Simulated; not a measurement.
Fe2N: equation of state with PBE

The system is Fe2N.

```
CELL_PARAMETERS angstrom
2.61590 0.00000 0.00000
-1.30795 2.26544 0.00000
0.00000 0.00000 4.70994
ATOMIC_POSITIONS crystal
Fe 0.66667 0.33333 0.23908
Fe 0.66667 0.33333 0.76092
N 0.00000 0.00000 0.50000
```

The cell comes from a database or a generator and needn't be the stable form of this composition.

```
Program             : unnamed code
Task                : equation of state
Functional          : PBE
Potentials or basis : built-in PAW
Cutoff              : 420 eV
Density cutoff      : 1680 eV
k mesh              : 12 × 12 × 6
Occupations         : fermi-dirac, width 0.05 eV
Spin                : collinear spin, ferromagnetic start
Starting moments    : [3.0, 3.0, 0.0] μB
```

```
Equilibrium volume                        : 9.18 Å³/atom
Bulk modulus at fixed shape and positions : 247 GPa
Pressure derivative of the bulk modulus   : 6.4
```

Energy against volume, from the lowest point:
| volume (Å³/atom) | energy (meV/atom) |
| --- | --- |
| 8.746 | 17.74 |
| 8.932 | 5.34 |
| 9.118 | 0.00 |
| 9.304 | 0.83 |
| 9.490 | 7.04 |
| 9.676 | 17.59 |
| 9.862 | 32.19 |

All runs of the series together: 76 s on 2 threads of Arm Neoverse V2, with other jobs on the host.

Caveat: the cell was scaled at fixed shape and fractional positions, which overstates the stiffness of a crystal with free parameters, most of all of layers and chains.
